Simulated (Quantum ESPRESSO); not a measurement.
Al2O3:

```
CELL_PARAMETERS angstrom
4.43348 -2.86990 0.00000
4.43348 2.86990 0.00000
-2.18855 0.00000 4.65786
ATOMIC_POSITIONS crystal
Al 0.74202 0.92725 0.41896
Al 0.25798 0.07275 0.58104
Al 0.92725 0.74202 0.91896
Al 0.07275 0.25798 0.08104
O 0.39269 0.18062 0.35495
O 0.95736 0.04264 0.25000
O 0.81938 0.60731 0.14505
O 0.60731 0.81938 0.64505
O 0.04264 0.95736 0.75000
O 0.18062 0.39269 0.85495
```

The cell comes from a database or a generator and needn't be the stable form of this composition.

```yaml
Program: Quantum ESPRESSO 7.5
Task: single point
Functional: PBE
Potentials_or_basis: SSSP 1.3 efficiency PBE
Cutoff: 748 eV
Density_cutoff: 5987 eV
k_mesh: 6 × 6 × 6
Occupations: fermi-dirac, width 0.05 eV
Spin: no spin polarisation
```

On this cell: pressure 1.1 GPa; largest force 0.072 eV/Å; band gap on the k mesh 4.60 eV, direct.

The same run follows on a disturbed copy (atoms moved at random, drawn with an rms of 0.05 Å):

```
CELL_PARAMETERS angstrom
4.43348 -2.86990 0.00000
4.43348 2.86990 0.00000
-2.18855 0.00000 4.65786
ATOMIC_POSITIONS crystal
Al 0.74260 0.93013 0.42396
Al 0.26562 0.06831 0.58419
Al 0.93164 0.74440 0.92546
Al 0.08095 0.25295 0.08595
O 0.39263 0.18043 0.35145
O 0.95088 0.04265 0.24254
O 0.82511 0.60430 0.14715
O 0.60697 0.82535 0.64079
O 0.04539 0.95421 0.75386
O 0.17222 0.39310 0.84949
```

Task: What does the disturbed cell give?

Result: The energy moves by +14.1 meV/atom; pressure 2.3 GPa; largest force 1.477 eV/Å; band gap on the k mesh 4.53 eV, direct.

Forces in eV/Å, atoms in the order of the input:
```
Al   0.293 -0.587 -0.578
Al  -0.418  1.366 -0.377
Al  -0.463  0.207 -0.693
Al  -0.169  1.072 -0.812
O    0.191 -0.498  0.620
O    0.410 -0.160  1.032
O    0.015  0.302  0.325
O   -0.309 -1.018  0.821
O    0.302 -0.123 -0.232
O    0.149 -0.560 -0.107
```

Stress tensor (GPa, compression positive):
```
 1.58 -0.70  0.04
-0.70  3.72 -0.26
 0.04 -0.26  1.57
```

A k mesh can miss the band edges.

Cost: of two timed runs behind this (PBE single point; inputs of 10 atoms), the shorter needed 2.8 min of wall time and the longer 4.5 min, on 2 MPI ranks of Arm Neoverse V1. Launch command of the longer: `OMP_NUM_THREADS=1 mpirun -n 2 pw.x -nk 2 -in pw.in > pw.out`. The hosts were shared with other jobs.
